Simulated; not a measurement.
**Self-consistent spin–orbit runs of TiAu along several axes**

Theory: DFT PBE, spin-orbit coupling, plane waves, PAW.

```
CELL_PARAMETERS angstrom
4.61507 0.00000 0.00000
0.00000 2.95519 0.00000
0.00000 0.00000 4.94751
ATOMIC_POSITIONS crystal
Ti 0.25000 0.00000 0.82019
Ti 0.75000 0.00000 0.17981
Au 0.25000 0.50000 0.32411
Au 0.75000 0.50000 0.67589
```

| Item | Value |
| --- | --- |
| plane-wave cutoff | 420 eV |
| Γ-centred k-mesh | 10×14×8 |
| occupation rule | Gaussian smearing, 0.1 eV |
| list of starting moments (μB, in atom order) | 1 1 0 0 |
| check for lower electronic states after the SCF | on |

The moments start along each conventional axis in turn. Free energies count from the first axis and are rough on this mesh. The states are those that the runs reached from these starts; a lower one can exist.

```json
{"axis": "a", "Cartesian direction": "1.000 0.000 0.000", "ΔF (meV/cell)": "0.000", "site spin moments along the axis, as the non-collinear run integrates them (μB)": "Ti +0.66 (×2)"}
{"axis": "b", "Cartesian direction": "0.000 1.000 0.000", "ΔF (meV/cell)": "0.256", "site spin moments along the axis, as the non-collinear run integrates them (μB)": "Ti +0.66 (×2)"}
```

Cost: 2 runs of about 29 core-minutes in all, on Arm Neoverse V1 (shared hosts).